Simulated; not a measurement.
Starting structure of a cell relaxation (symmetry kept):

```cif
data_structure
_symmetry_space_group_name_H-M 'Pm-3m'
_symmetry_Int_Tables_number 221
_cell_length_a 3.9173
_cell_length_b 3.9173
_cell_length_c 3.9173
_cell_angle_alpha 90.000
_cell_angle_beta 90.000
_cell_angle_gamma 90.000
_cell_volume 60.11
loop_
_atom_site_label
_atom_site_type_symbol
_atom_site_symmetry_multiplicity
_atom_site_Wyckoff_symbol
_atom_site_fract_x
_atom_site_fract_y
_atom_site_fract_z
_atom_site_occupancy
Fe1 Fe 1 a 0.00000 0.00000 0.00000 1
Pt1 Pt 3 c 0.00000 0.50000 0.50000 1
```

Method: DFT PBE, scalar-relativistic, plane waves, PAW.

Cutoff 420 eV; k points 12×12×12 on the computed 4-atom cell (Γ-centred); Gaussian smearing, width 0.10 eV; collinear spin from starting moments 3.7 0.49 0.49 0.49 μB.

Task: What does it relax to?

Result: The volume falls by 0.06 Å³/atom to 14.97 Å³/atom, and the energy falls by 0.2 meV/atom. The cell ends with a moment of 4.43 μB (only this magnetic start was tried). Final structure:
Space group Pm-3m (No. 221). a = 3.912 Å, b = 3.912 Å, c = 3.912 Å, α = 90.00°, β = 90.00°, γ = 90.00°
```tsv
atom	site	symmetry	x	y	z
Fe	1a	m-3m	0.0000	0.0000	0.0000
Pt	3c	4/mm.m	0.0000	0.5000	0.5000
```

Course of the relaxation (steps run on the plane waves of an earlier cell, and the basis is chosen afresh near the end, so energy and pressure can step there; trial steps that raised the energy were taken back; energies are free energies):

```csv
step,E − E_final (meV/atom),P (GPa),V (Å³/atom)
1,0.2,-0.91,15.03
2,0.2,1.25,14.89
3,0.0,-0.01,14.97
4,0.0,-0.01,14.97
```

Spin-orbit coupling is left out, which matters for the bands of heavy elements. Only parallel moments were tried here.

Time and hardware: a run of the PBE cell relaxation behind this (4 atoms in its input) took 2.1 min on 2 threads of Intel Xeon Platinum 8259CL (Skylake/Cascade Lake), with a peak memory of 0.67 GiB. Launch command: `dft run input.yaml --threads 2 --pin off --max-ram 5120MiB --backend cpu --events-out ev --progress --plain --runs-dir out`. The host was shared, and the program was a development build.
